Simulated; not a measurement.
Crystal: AlP.

```
CELL_PARAMETERS angstrom
0.00000 2.72550 2.72550
2.72550 0.00000 2.72550
2.72550 2.72550 0.00000
ATOMIC_POSITIONS crystal
P 0.75000 0.75000 0.75000
Al 0.00000 0.00000 0.00000
```

```yaml
Program: an electronic-structure code
Task: relaxation of cell and atoms
Functional: RPBE
Potentials_or_basis: all-electron LAPW, scalar-relativistic
Basis_error_allowed: 0.001 eV/atom
k_mesh: 8 × 8 × 8
Occupations: fermi-dirac, width 0.05 eV
Spin: no spin polarisation
```

At the start: volume 20.25 Å³/atom.

Task: How do energy, volume and symmetry change on relaxing?

Result: Over 5 steps the energy falls by 13.6 meV/atom and the volume is 21.29 Å³/atom (+5.1 %); space group F-43m (No. 216, to 0.05 Å).

Step by step:
```csv
step,energy change (eV),largest force (eV/Å),volume (Å³)
1,0.0000,0.0000,40.49
2,-0.0252,0.0000,41.99
3,-0.0272,0.0000,42.53
4,-0.0272,0.0000,42.57
5,-0.0272,0.0000,42.57
```

Final structure:
```
CELL_PARAMETERS angstrom
0.00000 2.77138 2.77138
2.77138 0.00000 2.77138
2.77138 2.77138 0.00000
ATOMIC_POSITIONS crystal
P 0.75000 0.75000 0.75000
Al 0.00000 0.00000 0.00000
```

Timing: the RPBE cell relaxation behind this (2 atoms in its input) took 33 s of wall time on one thread of Intel Xeon at 2.5 GHz (Skylake/Cascade Lake), with a peak memory of 0.27 GiB. The host was shared with other jobs. The program was a development build.
